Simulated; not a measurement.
All numbers below come from DFT PBE, scalar-relativistic, plane waves, PAW.

Settings: cutoff 420 eV, Γ-centred mesh 12×12×12 on the computed 3-atom cell, Gaussian smearing of 0.02 eV; no spin polarisation.

Structure with the computed forces (eV/Å) in the last three columns:

```xyz
3
Lattice="0.0210 2.2770 2.2607 2.1902 0.0021 2.2796 2.2048 2.3104 -0.0124" Properties=species:S:1:pos:R:3:forces:R:3 pbc="T T T" pressure_GPa=-18.80
Be    1.1135    1.1481    1.1339   -0.1300    0.0060    0.0270
Be    3.3357    3.4405    3.3719   -0.2480    0.0810    0.1930
C    -0.0332    0.0008    0.0221    0.3780   -0.0870   -0.2200
```

Stress tensor (GPa, compression positive):

```
 -5.31  -1.75  -0.89
 -1.75 -27.31   1.57
 -0.89   1.57 -23.78
```

Cost: the PBE single point behind this (3 atoms in its input) took 8.8 s (wall time) on one thread (processor not recorded). The program was a development build.
